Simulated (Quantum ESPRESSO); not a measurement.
# BaZn2As2 (I4/mmm) in Quantum ESPRESSO: notebook

One crystal, BaZn2As2, is run at these levels: LDA; tasks: single point, equation of state.

All numbers are computed with Quantum ESPRESSO 7.5; they aren't measurements. Logs are shortened: lines on timing, memory, paths and dates and some standing lists are left out, and cuts for length are marked.

## 1. Starting point

Symmetry: I4/mmm, No. 139, tetragonal system. The conventional cell has a = 4.108 Å, b = 4.108 Å, c = 13.622 Å, α = 90.00°, β = 90.00°, γ = 90.00°. Around Ba (site symmetry 4/mmm) lie 8 As at 3.46 Å and 8 Zn at 3.98 Å. Around As (site symmetry 4mm) lie 4 Zn at 2.55 Å. Zn (site symmetry -4m2) is surrounded by 4 As at 2.55 Å and 4 Zn at 2.90 Å.

The cell is a database's computed one.

## 2. Single point, LDA, 21.60 Å³/atom

pw.in

```
&CONTROL
  calculation = 'scf'
  prefix = 'pwscf'
  outdir = './tmp'
  pseudo_dir = './pseudo'
  tstress = .true.
  disk_io = 'nowf'
/
&SYSTEM
  ibrav = 0
  nat = 5
  ntyp = 3
  ecutwfc = 56
  ecutrho = 448
  nbnd = 40
  occupations = 'smearing'
  smearing = 'fd'
  degauss = 0.00367493
/
&ELECTRONS
  conv_thr = 1d-09
  electron_maxstep = 120
  mixing_beta = 0.5
/
ATOMIC_SPECIES
Ba   137.3270 ba_lda_v1.uspp.F.UPF
As    74.9216 as_lda_v1.uspp.F.UPF
Zn    65.3800 zn_lda_v1.uspp.F.UPF
CELL_PARAMETERS angstrom
  -2.0118600993    2.0118600993    6.6719348705
   2.0118600993   -2.0118600993    6.6719348705
   2.0118600993    2.0118600993   -6.6719348705
ATOMIC_POSITIONS crystal
Ba     0.0000000000    0.0000000000    0.0000000000
As     0.3613891200    0.3613891200    0.0000000000
As     0.6386108800    0.6386108800    0.0000000000
Zn     0.2500000000    0.7500000000    0.5000000000
Zn     0.7500000000    0.2500000000    0.5000000000
K_POINTS automatic
6 6 6 0 0 0
```

Potentials or basis: GBRV 1.5 LDA.

Started as:

```console
$ OMP_NUM_THREADS=1 mpirun -n 2 pw.x -nk 2 -in pw.in > pw.out
```

pw.out:

```text
This program is part of the open-source Quantum ESPRESSO suite
     for quantum simulation of materials; please cite
         "P. Giannozzi et al., J. Phys.:Condens. Matter 21 395502 (2009);
         "P. Giannozzi et al., J. Phys.:Condens. Matter 29 465901 (2017);
         "P. Giannozzi et al., J. Chem. Phys. 152 154105 (2020);
     in publications or presentations arising from this work. More details at

     Message from routine setup:
     using ibrav=0 with symmetry is DISCOURAGED, use correct ibrav instead

     K-points division:     npool     =       2
     Subspace diagonalization in iterative solution of the eigenvalue problem:
     a serial algorithm will be used

     G-vector sticks info
     --------------------
     sticks:   dense  smooth     PW     G-vecs:    dense   smooth      PW
     Sum        4825    2409    801               116757    41313    8027

     Using Slab Decomposition

     bravais-lattice index     =            0
     lattice parameter (alat)  =      13.7067  a.u.
     unit-cell volume          =     728.9604 (a.u.)^3
     number of atoms/cell      =            5
     number of atomic types    =            3
     number of electrons       =        60.00
     number of Kohn-Sham states=           40
     kinetic-energy cutoff     =      56.0000  Ry
     charge density cutoff     =     448.0000  Ry
     scf convergence threshold =      1.0E-09
     mixing beta               =       0.5000
     number of iterations used =            8  plain     mixing
     Exchange-correlation= SLA  PZ   NOGX NOGC
                           (   1   1   0   0   0   0   0)

     celldm(1)=  13.706687  celldm(2)=   0.000000  celldm(3)=   0.000000
     celldm(4)=   0.000000  celldm(5)=   0.000000  celldm(6)=   0.000000

     crystal axes: (cart. coord. in units of alat)
               a(1) = (  -0.277373   0.277373   0.919852 )
               a(2) = (   0.277373  -0.277373   0.919852 )
               a(3) = (   0.277373   0.277373  -0.919852 )

     reciprocal axes: (cart. coord. in units 2 pi/alat)
               b(1) = (  0.000000  1.802627  0.543565 )
               b(2) = (  1.802627  0.000000  0.543565 )
               b(3) = (  1.802627  1.802627  0.000000 )

     PseudoPot. # 1 for Ba read from file:
     ba_lda_v1.uspp.F.UPF
     Pseudo is Ultrasoft + core correction, Zval = 10.0
     Generated by new atomic code, or converted to UPF format
     Using radial grid of  907 points,  7 beta functions with:
                l(1) =   0
                l(2) =   0
                l(3) =   1
                l(4) =   1
                l(5) =   2
                l(6) =   2
                l(7) =   3
     Q(r) pseudized with  6 coefficients,  rinner =    1.700   1.700   1.700
                                                       1.700   1.700   1.700
[... 41 lines left out ...]
         2        As     tau(   2) = (  -0.0000000  -0.0000000   0.6648493  )
         3        As     tau(   3) = (   0.0000000   0.0000000   1.1748555  )
         4        Zn     tau(   4) = (   0.2773730   0.0000000   0.4599262  )
         5        Zn     tau(   5) = (   0.0000000   0.2773730   0.4599262  )

     number of k points=    30  Fermi-Dirac smearing, width (Ry)=  0.0037
                       cart. coord. in units 2pi/alat
        k(    1) = (   0.0000000   0.0000000   0.0000000), wk =   0.0092593
        k(    2) = (   0.3004378   0.3004378   0.0000000), wk =   0.0370370
        k(    3) = (   0.6008757   0.6008757   0.0000000), wk =   0.0370370
        k(    4) = (  -0.9013135  -0.9013135   0.0000000), wk =   0.0185185
        k(    5) = (   0.3004378   0.0000000   0.0905942), wk =   0.0740741
        k(    6) = (   0.6008757   0.3004378   0.0905942), wk =   0.1481481
[... 22 lines left out ...]
        k(   29) = (  -1.5021892  -0.3004378  -0.0000000), wk =   0.0370370
        k(   30) = (  -1.8026270  -1.8026270  -0.5435655), wk =   0.0092593

     Dense  grid:   116757 G-vectors     FFT dimensions: (  96,  96,  96)

     Smooth grid:    41313 G-vectors     FFT dimensions: (  72,  72,  72)

     Initial potential from superposition of free atoms

     starting charge      59.9867, renormalised to      60.0000

     negative rho (up, down):  9.821E-02 0.000E+00
     Starting wfcs are   47 randomized atomic wfcs

     Self-consistent Calculation

     iteration #  1     ecut=    56.00 Ry     beta= 0.50
     Davidson diagonalization with overlap
     ethr =  1.00E-02,  avg # of iterations =  4.7

     Threshold (ethr) on eigenvalues was too large:
     Diagonalizing with lowered threshold

     Davidson diagonalization with overlap
     ethr =  6.65E-04,  avg # of iterations =  1.8

     negative rho (up, down):  9.343E-02 0.000E+00
[... 19 lines left out ...]
     total energy              =   -1072.68505215 Ry
     estimated scf accuracy    <       0.00524317 Ry

     iteration #  4     ecut=    56.00 Ry     beta= 0.50
     Davidson diagonalization with overlap
     c_bands:  1 eigenvalues not converged
     ethr =  8.74E-06,  avg # of iterations =  9.8

     negative rho (up, down):  8.963E-02 0.000E+00

     total energy              =   -1072.68646957 Ry
     estimated scf accuracy    <       0.00161978 Ry
[... 37 lines left out ...]
     iteration #  9     ecut=    56.00 Ry     beta= 0.50
     Davidson diagonalization with overlap
     ethr =  3.66E-11,  avg # of iterations =  4.0

     negative rho (up, down):  8.887E-02 0.000E+00

     End of self-consistent calculation

          k = 0.0000 0.0000 0.0000 (  5215 PWs)   bands (ev):

  -115.4831-115.4821 -70.1156 -70.1156 -70.1077 -70.1077 -70.1020 -70.1007
   -18.0283  -3.5481  -2.9471  -2.9471  -2.3195  -0.4621   2.1926   2.2430
     2.3338   2.3338   2.5853   2.7485   2.7485   2.8294   2.9302   3.1694
     4.9164   7.5282   7.5282  10.1143  10.1143  10.3140  10.3539  10.8619
    11.6552  12.3438  12.8477  14.1944  14.1944  15.0548  15.7279  17.3946
[... 67 lines left out ...]
  -115.4827-115.4825 -70.1161 -70.1141 -70.1092 -70.1072 -70.1015 -70.1012
   -17.9478  -3.5333  -3.4081  -3.2045  -1.0439  -0.6931   2.1608   2.4255
     2.5001   2.5496   2.6311   2.7276   2.7306   2.7599   2.8321   2.9623
     5.3834   5.4222   6.2840   7.3221   7.4819   8.2827  12.0856  12.5931
    12.9675  13.2492  14.5210  14.8582  15.5507  15.8516  16.1617  16.7828

          k = 0.3004-0.3004 0.1812 (  5147 PWs)   bands (ev):

  -115.4830-115.4823 -70.1157 -70.1134 -70.1098 -70.1075 -70.1018 -70.1009
   -18.0012  -3.4586  -3.2895  -3.1067  -1.6923  -0.6232   2.1918   2.3617
     2.4081   2.4324   2.4709   2.7517   2.7821   2.8624   2.8972   2.9743
     5.3278   6.3574   6.9643   8.7137   8.7805   9.5902  11.8017  12.4875
    12.7543  12.8667  13.6669  14.0222  14.5484  14.8969  15.3584  15.7635
[... 147 lines left out ...]
  -115.4831-115.4821 -70.1155 -70.1155 -70.1076 -70.1076 -70.1020 -70.1007
   -18.0281  -3.7596  -2.9468  -2.9468  -1.5671  -1.0795   2.1927   2.3191
     2.3204   2.3204   2.3481   2.7483   2.7483   2.8264   2.9302   3.1694
     6.3248   7.6032   7.7519   7.7519   9.7464   9.7464   9.8537  10.9299
    12.3235  13.3829  13.8781  14.7866  14.7868  14.9105  15.3293  15.3293

     the Fermi energy is    10.0956 ev

!    total energy              =   -1072.68665267 Ry
     estimated scf accuracy    <          5.3E-10 Ry
     smearing contrib. (-TS)   =      -0.00029084 Ry
     internal energy E=F+TS    =   -1072.68636184 Ry

     The total energy is F=E-TS. E is the sum of the following terms:
     one-electron contribution =   -1069.60397285 Ry
     hartree contribution      =     555.19464438 Ry
     xc contribution           =    -173.32457164 Ry
     ewald contribution        =    -384.95246173 Ry

     convergence has been achieved in   9 iterations

     Computing stress (Cartesian axis) and pressure

     negative rho (up, down):  8.887E-02 0.000E+00
          total   stress  (Ry/bohr**3)                   (kbar)     P=        5.10
   0.00004657  -0.00000000   0.00000000            6.85       -0.00        0.00
  -0.00000000   0.00004657  -0.00000000           -0.00        6.85       -0.00
   0.00000000   0.00000000   0.00001082            0.00        0.00        1.59

=------------------------------------------------------------------------------=
   JOB DONE.
=------------------------------------------------------------------------------=
```

Wall time 3.4 min (2 MPI ranks of Intel Xeon Platinum 8259CL at 2.50GHz (Skylake/Cascade Lake), shared host); peak memory 1.1 GiB.

What came out:

* Free energy: -14594.6454 eV
* Pressure: 0.5 GPa
* Band gap on the k mesh: none (metal or under the smearing width)

Caveat: the k mesh is coarse (spacing up to 0.37 Å⁻¹), so the values aren't converged.

## 3. Single point, LDA, 22.06 Å³/atom

pw.in, as its differences from that of step 2:

```diff
@@ -29,5 +29,5 @@
 CELL_PARAMETERS angstrom
-  -2.0118600993    2.0118600993    6.6719348705
-   2.0118600993   -2.0118600993    6.6719348705
-   2.0118600993    2.0118600993   -6.6719348705
+  -2.0260285950    2.0260285950    6.7189218754
+   2.0260285950   -2.0260285950    6.7189218754
+   2.0260285950    2.0260285950   -6.7189218754
 ATOMIC_POSITIONS crystal
```

Potentials or basis: GBRV 1.5 LDA.

Started as:

```console
$ OMP_NUM_THREADS=1 mpirun -n 2 pw.x -nk 2 -in pw.in > pw.out
```

It took 3.4 min on 2 MPI ranks of Intel Xeon Platinum 8259CL at 2.50GHz (Skylake/Cascade Lake), shared host; peak memory 1.1 GiB.

It converged, with:

* Free energy: -14594.6436 eV
* Pressure: -0.9 GPa
* Band gap on the k mesh: none (metal or under the smearing width)

Caveat: the k mesh is coarse (spacing up to 0.37 Å⁻¹), so the values aren't converged.

## 4. Single point, LDA, 22.52 Å³/atom

pw.in, as its differences from that of step 3:

```diff
@@ -29,5 +29,5 @@
 CELL_PARAMETERS angstrom
-  -2.0260285950    2.0260285950    6.7189218754
-   2.0260285950   -2.0260285950    6.7189218754
-   2.0260285950    2.0260285950   -6.7189218754
+  -2.0400016476    2.0400016476    6.7652607320
+   2.0400016476   -2.0400016476    6.7652607320
+   2.0400016476    2.0400016476   -6.7652607320
 ATOMIC_POSITIONS crystal
```

Started as:

```console
$ OMP_NUM_THREADS=1 mpirun -n 2 pw.x -nk 2 -in pw.in > pw.out
```

Wall time 3.8 min (2 MPI ranks of Intel Xeon Platinum 8259CL at 2.50GHz (Skylake/Cascade Lake), shared host); peak memory 1.1 GiB.

The run converged. Its results:

```yaml
Free_energy: -14594.6223 eV
Pressure: -2.2 GPa
Band_gap_on_the_k_mesh: none (metal or under the smearing width)
```

Caveat: the k mesh is coarse (spacing up to 0.36 Å⁻¹), so the values aren't converged.

## 5. Single point, LDA, 22.98 Å³/atom

pw.in, as its differences from that of step 4:

```diff
@@ -29,5 +29,5 @@
 CELL_PARAMETERS angstrom
-  -2.0400016476    2.0400016476    6.7652607320
-   2.0400016476   -2.0400016476    6.7652607320
-   2.0400016476    2.0400016476   -6.7652607320
+  -2.0537858606    2.0537858606    6.8109733398
+   2.0537858606   -2.0537858606    6.8109733398
+   2.0537858606    2.0537858606   -6.8109733398
 ATOMIC_POSITIONS crystal
```

Started as:

```console
$ OMP_NUM_THREADS=1 mpirun -n 2 pw.x -nk 2 -in pw.in > pw.out
```

Wall time 4 min (2 MPI ranks of Intel Xeon Platinum 8259CL at 2.50GHz (Skylake/Cascade Lake), shared host); peak memory 1.1 GiB.

Results (log left out):

| Property | Result |
| --- | --- |
| Free energy | -14594.5837 eV |
| Pressure | -3.3 GPa |
| Band gap on the k mesh | none (metal or under the smearing width) |

Caveat: the k mesh is coarse (spacing up to 0.36 Å⁻¹), so the values aren't converged.

## 6. Single point, LDA, 23.44 Å³/atom

pw.in, as its differences from that of step 5:

```diff
@@ -29,5 +29,5 @@
 CELL_PARAMETERS angstrom
-  -2.0537858606    2.0537858606    6.8109733398
-   2.0537858606   -2.0537858606    6.8109733398
-   2.0537858606    2.0537858606   -6.8109733398
+  -2.0673874879    2.0673874879    6.8560804381
+   2.0673874879   -2.0673874879    6.8560804381
+   2.0673874879    2.0673874879   -6.8560804381
 ATOMIC_POSITIONS crystal
```

Potentials or basis: GBRV 1.5 LDA.

Started as:

```console
$ OMP_NUM_THREADS=1 mpirun -n 2 pw.x -nk 2 -in pw.in > pw.out
```

Run time: 4.3 min. Hardware: 2 MPI ranks of Intel Xeon Platinum 8259CL at 2.50GHz (Skylake/Cascade Lake), shared host; peak memory 1.1 GiB.

Results (log left out):

- Free energy: -14594.5296 eV
- Pressure: -4.4 GPa
- Band gap on the k mesh: none (metal or under the smearing width)

Caveat: the k mesh is coarse.

## 7. Single point, LDA, 23.90 Å³/atom

pw.in, as its differences from that of step 6:

```diff
@@ -29,5 +29,5 @@
 CELL_PARAMETERS angstrom
-  -2.0673874879    2.0673874879    6.8560804381
-   2.0673874879   -2.0673874879    6.8560804381
-   2.0673874879    2.0673874879   -6.8560804381
+  -2.0808124581    2.0808124581    6.9006016884
+   2.0808124581   -2.0808124581    6.9006016884
+   2.0808124581    2.0808124581   -6.9006016884
 ATOMIC_POSITIONS crystal
```

Started as:

```console
$ OMP_NUM_THREADS=1 mpirun -n 2 pw.x -nk 2 -in pw.in > pw.out
```

Wall time 4.1 min (2 MPI ranks of Intel Xeon Platinum 8259CL at 2.50GHz (Skylake/Cascade Lake), shared host); peak memory 1.1 GiB.

It converged, with:

```
Free energy            : -14594.4618 eV
Pressure               : -5.2 GPa
Band gap on the k mesh : none (metal or under the smearing width)
```

Caveat: the k mesh is coarse.

## 8. Single point, LDA, 24.36 Å³/atom

pw.in, as its differences from that of step 7:

```diff
@@ -29,5 +29,5 @@
 CELL_PARAMETERS angstrom
-  -2.0808124581    2.0808124581    6.9006016884
-   2.0808124581   -2.0808124581    6.9006016884
-   2.0808124581    2.0808124581   -6.9006016884
+  -2.0940663980    2.0940663980    6.9445557504
+   2.0940663980   -2.0940663980    6.9445557504
+   2.0940663980    2.0940663980   -6.9445557504
 ATOMIC_POSITIONS crystal
```

Started as:

```console
$ OMP_NUM_THREADS=1 mpirun -n 2 pw.x -nk 2 -in pw.in > pw.out
```

Run time: 4 min. Hardware: 2 MPI ranks of Intel Xeon Platinum 8259CL at 2.50GHz (Skylake/Cascade Lake), shared host; peak memory 1.2 GiB.

Results (log left out):

```yaml
Free_energy: -14594.3817 eV
Pressure: -6.0 GPa
Band_gap_on_the_k_mesh: none (metal or under the smearing width)
```

Caveat: the k mesh is coarse.

## 9. Equation of state, LDA

Potentials or basis: GBRV 1.5 LDA.

No new run: the results of the series are fitted here.

Results:

| Item | Value |
| --- | --- |
| Equilibrium volume | 21.79 Å³/atom |
| Bulk modulus at fixed shape and positions | 69 GPa |
| Pressure derivative of the bulk modulus | 4.6 |

Energy against volume, from the lowest point:
```csv
volume (Å³/atom),energy (meV/atom)
21.604,0.00
22.064,0.36
22.523,4.61
22.983,12.34
23.443,23.16
23.902,36.73
24.362,52.73
```

Caveat: the k mesh is coarse (spacing up to 0.36 Å⁻¹), so the values aren't converged; the cell was scaled at fixed shape and fractional positions, which overstates the stiffness of a crystal with free parameters, most of all of layers and chains. Spin-orbit coupling is left out, which matters for the levels of Ba.
